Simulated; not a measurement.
A first try at a projected density of states of BaZn2As2, space group I4/mmm, using the DFT code, driven from Python.

`bazn2as2_pdos.py`:
```python
'''Which atoms and shells make the states of BaZn2As2.'''

import dft as az
import numpy as np
from pymatgen.core import Lattice, Structure
from pymatgen.io.ase import AseAtomsAdaptor


def main() -> None:
    pmg_structure = Structure(
        Lattice([(-2.05379, 2.05379, 6.81097), (2.05379, -2.05379, 6.81097), (2.05379, 2.05379, -6.81097)]),
        ['Ba', 'Zn', 'Zn', 'As', 'As'],
        [
            (0.0, 0.0, 0.0),
            (0.75, 0.25, 0.5),
            (0.25, 0.75, 0.5),
            (0.63861, 0.63861, 0.0),
            (0.36139, 0.36139, 0.0),
        ],
    )
    bazn2as2 = az.Crystal.from_ase(AseAtomsAdaptor.get_atoms(pmg_structure))

    setup = (
        bazn2as2.calculation()
        .occupations('fixed')  # whole-number filling, right only where there is a gap
        .kpoints(mesh=(8, 8, 8), center='gamma')
        .functional('PBEsol')
        .scf(extra_bands=16)
        .density_of_states(projected=True, energy_step=0.1)  # states per eV and cell
    )
    res = setup.run()
    data = res.report

    dos = res.density_of_states()
    energy = np.asarray(dos.energies_ev) - dos.fermi_ev
    curves = {}
    for site in res.projected_density_of_states().sites:
        for shell in site.shells:
            weight = sum(np.sum(curve.g_bin_mean_per_ev, axis=0) for curve in shell.curves)
            name = f'{site.species} {shell.label}'
            curves[name] = curves.get(name, 0) + weight

    step = energy[1] - energy[0]
    windows = [(-10, -5), (-5, 0), (0, 6)]
    print('states by shell in windows of E - E_F (eV):', windows)
    for name, g in curves.items():
        print(f'{name:8s}', ' '.join(f'{step * g[(energy >= a) & (energy < b)].sum():8.3f}' for a, b in windows))
    filled = (energy < 0) & (energy > -10)
    for name, g in curves.items():
        if g[filled].sum() * step > 0.5:
            print(f'centre of {name}: {np.average(energy[filled], weights=g[filled]):.2f} eV')


if __name__ == '__main__':
    main()
```

```console
$ python bazn2as2_pdos.py
DeckWarning: basis.ecutwfc = 420 eV, auto-derived from the records' recommended cutoffs: set by Ba (normal level)
RunWarning: iter 1: σ=0 fill of 32 bands saw a band overlap (occupied 10.1665 eV > unoccupied 9.8068 eV) — on an unconverged iterate often a transient of an unconverged empty band; one that stands at the close is told there (band_overlap_at_count); if the run fails to converge, the spectrum is likely genuinely [...]
RunWarning: the bands overlap at the fill by count (32 filled at each k-point of a channel): the highest filled level, 10.120535 eV at k-index 0, stands 0.3303 eV over the lowest empty one, 9.790255 eV at k-index 58, so that a fill of the lowest levels lies lower and no gap is reported. A metal, or a carrier in a [...]
states by shell in windows of E - E_F (eV): [(-10, -5), (-5, 0), (0, 6)]
Ba 5S       0.007    0.018    0.018
Ba 6S       0.070    0.187    0.972
Ba 5P       0.035    0.093    0.023
Zn 4S       0.484    0.767    1.872
Zn 3D      19.243    0.433    0.040
As 4S       0.324    0.324    0.278
As 4P       1.125    8.066    1.752
As 3D       0.001    0.000    0.001
centre of Zn 4S: -4.89 eV
centre of Zn 3D: -7.31 eV
centre of As 4S: -5.25 eV
centre of As 4P: -2.86 eV
```
(Warnings from the package without file and line, shortened.)

No error stopped it. What is wrong with the input all the same?

The fault: fixed occupations, though the bands overlap at this level of theory. The change:

```diff
--- before
+++ after
@@ -24,3 +24,3 @@
         bazn2as2.calculation()
-        .occupations('fixed')  # whole-number filling, right only where there is a gap
+        .occupations('fermi_dirac', width=0.1)  # fractional filling near the Fermi level
         .kpoints(mesh=(8, 8, 8), center='gamma')
```

With that change:

```console
$ python bazn2as2_pdos.py
DeckWarning: basis.ecutwfc = 420 eV, auto-derived from the records' recommended cutoffs: set by Ba (normal level)
states by shell in windows of E - E_F (eV): [(-10, -5), (-5, 0), (0, 6)]
Ba 5S       0.006    0.019    0.018
Ba 6S       0.060    0.197    0.959
Ba 5P       0.027    0.101    0.022
Zn 4S       0.333    0.915    1.855
Zn 3D      19.194    0.483    0.039
As 4S       0.263    0.384    0.276
As 4P       0.795    8.399    1.715
As 3D       0.001    0.000    0.001
centre of Zn 4S: -4.82 eV
centre of Zn 3D: -7.23 eV
centre of As 4S: -5.17 eV
centre of As 4P: -2.78 eV
```
(Warnings from the package without file and line.)

The empty d shell of the heavier alkali and alkaline-earth atoms, which makes much of a conduction band, may have no channel. The structure comes from a database of computed cells and needn't be a stable or known phase. Curves are summed over the cell's atoms. Only shells that the potentials hold have channels, so projections don't add up to the total, least of all where a shell is missing (p of most metals); heights and places of peaks move with the mesh. The computed bands are complete only to about 7.0 eV above the Fermi level; beyond that the density of states is undercounted. A band centre counts only the states inside the window taken. It ran for 12 s on 1 thread of Intel(R) Xeon(R) 6975P-C (Granite Rapids), with other jobs on the host, peak memory 0.67 GiB.
